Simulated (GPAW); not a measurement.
Crystal: H.

```
CELL_PARAMETERS angstrom
2.64964 0.00000 0.00000
0.00000 2.64964 0.00000
0.00000 0.00000 0.98049
ATOMIC_POSITIONS crystal
H 0.00000 0.00000 0.50000
```

- Program: GPAW 26.7.0
- Task: relaxation of cell and atoms
- Functional: PBEsol
- Potentials or basis: PAW data sets generated in the run's folder for this functional
- Cutoff: 600 eV
- Basis: pw
- k mesh: 10 × 10 × 26
- Occupations: fermi-dirac, width 0.05 eV
- Spin: no spin polarisation

At the start: pressure 1.6 GPa; volume 6.88 Å³/atom.

How do energy, volume and symmetry change on relaxing?

Over 9 steps the energy falls by 10.1 meV/atom and the volume is 9.17 Å³/atom (+33.1 %); space group P4/mmm (No. 123, to 0.05 Å).

The path:
```
step  energy change (eV)  largest force (eV/Å)  pressure (GPa)  volume (Å³)
   1              0.0000                0.0000            1.60         6.88
   2             -0.0002                0.0000            1.45         6.90
   3             -0.0015                0.0000            0.29         7.10
   4             -0.0018                0.0000            0.14         7.15
   5             -0.0039                0.0000           -0.57         7.56
   6             -0.0062                0.0000           -0.79         8.03
   7             -0.0088                0.0000           -0.52         8.67
   8             -0.0099                0.0000           -0.13         9.06
   9             -0.0101                0.0000           -0.01         9.17
```

Final structure:
```cif
data_structure
_symmetry_space_group_name_H-M 'P 1'
_symmetry_Int_Tables_number 1
_cell_length_a 3.0440
_cell_length_b 3.0440
_cell_length_c 0.9892
_cell_angle_alpha 90.000
_cell_angle_beta 90.000
_cell_angle_gamma 90.000
_cell_volume 9.17
loop_
_atom_site_label
_atom_site_type_symbol
_atom_site_fract_x
_atom_site_fract_y
_atom_site_fract_z
_atom_site_occupancy
H1 H 0.00000 0.00000 0.50000 1
```

Caveat: the real-space grid changes only in steps as the cell moves; the volume moved by over 15 % at a fixed basis, so the end points are rough.

The PBEsol cell relaxation behind this needed 81 s (wall time) on one thread of Arm Neoverse V1. The host was shared, so the time is rough.
